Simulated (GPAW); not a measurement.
Input of a GPAW 26.7.0 run:

run.py

```python
from ase import Atoms
from ase.filters import FrechetCellFilter
from ase.io import write
from ase.optimize import BFGS
from gpaw import GPAW, PW, setup_paths

setup_paths.insert(0, '.')

atoms = Atoms(['Co', 'O'],
              cell=[[0.0, 2.1315, 2.1315],
                    [2.1315, 0.0, 2.1315],
                    [2.1315, 2.1315, 0.0]],
              scaled_positions=[[0.0, 0.0, 0.0],
                                [0.5, 0.5, 0.5]],
              pbc=True)
atoms.set_initial_magnetic_moments([2.0, 0.0])

calc = GPAW(mode=PW(800),
            xc='PBEsol',
            kpts={'size': (9, 9, 9), 'gamma': True},
            occupations={'name': 'fermi-dirac', 'width': 0.05},
            nbands=17,
            convergence={'density': 1e-05, 'forces': 0.0001},
            maxiter=150,
            txt='gpaw.txt')
atoms.calc = calc
opt = BFGS(FrechetCellFilter(atoms), trajectory='relax.traj', logfile='-')
done = opt.run(fmax=0.02, steps=60)
calc.write('gs.gpw')
write('result.traj', atoms)
print('Converged:', done)
print('Cell:', atoms.cell.cellpar().round(4))
print('Volume:', round(atoms.get_volume(), 4))
print(atoms.get_scaled_positions().round(5))
```

Potentials or basis: PAW data sets generated in the run's folder for this functional, pw.

Command:

```bash
$ gpaw-setup -f PBEsol Co O
$ OMP_NUM_THREADS=1 python run.py
```

(1) What does it give for the space group after relaxing (to 0.05 Å)?

(2) Predict the relaxed volume.

(3) Estimate the site moments.

Answers

(1) Fm-3m (No. 225).

(2) 9.09 Å³/atom.

(3) Co +2.39; O +0.22 μB.

Caveat: each step starts from the last one's moments, so a moment once lost doesn't come back; the real-space grid changes only in steps as the cell moves; a cell with one magnetic atom can't hold antiferromagnetic order, which such compounds often take.

Time and hardware: the PBEsol cell relaxation behind this (2 atoms in its input) took 61 s (wall time) on one thread of Arm Neoverse V2. The host was shared with other jobs.
